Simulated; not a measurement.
ZrS₃: work and stress of cleavage

Level of theory: DFT PBEsol, scalar-relativistic, plane waves, PAW. Settings: plane waves to 420 eV, k-mesh 5×7×3 (Γ-centred), Gaussian smearing 0.05 eV. No spin polarisation. Energies are free energies at this smearing, counted from the undisturbed cell; pressure is positive in compression.

The undisturbed cell (relaxed at this level; it needn't be the usual structure):

```
Zr S
1.0
    -5.08011    0.00000   -0.01205
     0.00000   -3.60162    0.00000
    -1.14443    0.00000    9.01806
Zr S
2 6
Direct
  0.71632 0.25000 0.65246
  0.28368 0.75000 0.34754
  0.11743 0.25000 0.17524
  0.88257 0.75000 0.82476
  0.76209 0.75000 0.44546
  0.23791 0.25000 0.55454
  0.47328 0.75000 0.82458
  0.52672 0.25000 0.17542
```

The cell holds layers and no dispersion correction was added, so their binding is poorly described.

The cut lies on the cell's a–b face, a (0 0 1) plane (indices in the standard cell, whose axes needn't be the Cartesian ones shown) of area 18.30 Å², between layers 3.16 Å apart. Vector c is lengthened by d along the normal with the atoms' Cartesian places fixed: one unrelaxed cut a cell. The traction is positive where the two halves pull on each other.

```csv
d (Å),energy (J/m²),traction (GPa)
-0.30,0.0219,-1.777
-0.15,0.0044,-0.649
0.00,0.0000,0.001
0.25,0.0068,0.440
0.50,0.0187,0.474
0.75,0.0294,0.372
1.00,0.0372,0.255
1.50,0.0457,0.107
2.00,0.0494,0.048
3.00,0.0521,0.013
4.50,0.0528,0.001
6.00,0.0529,0.000
```

Q: What are the work of separation and the cleavage stress, and do they fit the universal binding curve?

A: The energy levels off near W ≈ 0.0529 J/m² (the traction is down to 0.000 GPa), the energy of the two unrelaxed faces, 0.0264 J/m² each on average. The largest sampled traction is 0.474 GPa at d = 0.50 Å, and a parabola through it and its two neighbours peaks at σ_max ≈ 0.478 GPa, d ≈ 0.44 Å. The curve E = W[1 − (1 + d/ℓ)exp(−d/ℓ)] peaks in traction at d = ℓ with σ_max = W/(eℓ); with 1 J/m² per Å = 10 GPa this W and σ_max give ℓ = 0.41 Å. A parabola through that curve at the same three d peaks at 0.45 Å, against 0.44 Å here, a fair fit. Real crystals break at far lower stress, because cracks concentrate it.

The crystal is built of layers, and the cut parts neighbours that are weakly bound and not described well without a dispersion correction.

The cut is rigid; relaxing the faces lowers these energies and usually the stresses.

Cost: 12 runs of about 2.8 core-minutes in all, on Arm Neoverse V2 (shared hosts).